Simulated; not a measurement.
# How much do the gradients of BeH₂O₂ depend on the method?

Cell: an entry of the Crystallography Open Database (COD) whose atoms were relaxed with PBE, the cell held.

```cif
data_BeH2O2
_symmetry_space_group_name_H-M 'P2_12_12_1'
_symmetry_Int_Tables_number 19
_cell_length_a 4.5328
_cell_length_b 4.6252
_cell_length_c 7.0379
_cell_angle_alpha 90.000
_cell_angle_beta 90.000
_cell_angle_gamma 90.000
loop_
_atom_site_label
_atom_site_type_symbol
_atom_site_symmetry_multiplicity
_atom_site_Wyckoff_symbol
_atom_site_fract_x
_atom_site_fract_y
_atom_site_fract_z
Be Be 4 a 0.0426 0.6922 0.6260
H5 H 4 a 0.2762 0.0901 0.5793
H9 H 4 a 0.3530 0.4107 0.7850
O13 O 4 a 0.1715 0.1142 0.0565
O17 O 4 a 0.1561 0.3937 0.7258
```

One atom of each set is listed.

First run. Level of theory: DFT, PBE, plane waves and PAW, scalar-relativistic, 420 eV cutoff, Γ-centred 5×5×3 k-points, Fermi–Dirac smearing 0.02 eV.

| site | V_zz (10²¹ V/m²) | η |
| --- | --- | --- |
| Be | 0.064 | 0.79 |
| H5 | 3.38 | 0.05 |
| H9 | 3.32 | 0.05 |
| O13 | 9.94 | 0.54 |
| O17 | 9.85 | 0.50 |

Second run. The same atoms and settings, except that the functional is r2SCAN and the cutoff is 500 eV.

Question: Given the first result, estimate the second.

Answer: 

```tsv
site	V_zz	η	change of V_zz
Be	0.060	0.79	0.00
H5	3.29	0.06	-0.09
H9	3.24	0.05	-0.08
O13	10.39	0.49	+0.45
O17	10.32	0.46	+0.47
```

The largest change of V_zz is on O17, from 9.85 to 10.32. In per cent, |V_zz| changes by -3 on H, +4 to +5 on O (all sites that start above 0.5).

For the second run: The largest force is 0.4 eV/Å, so the atoms aren't at the calculated equilibrium and relaxing them would move these values.

Of two timed runs behind this (inputs of 20 atoms), the shorter took 23 s of wall time and the longer 45 s, on one thread of Intel Xeon Platinum 8488C (Sapphire Rapids). Launch command: `dft run input.yaml --threads 1 --pin off --max-ram 2560MiB --backend cpu --events-out ev --progress --plain --runs-dir out`. The hosts were shared, so the times are rough. The program was a development build.
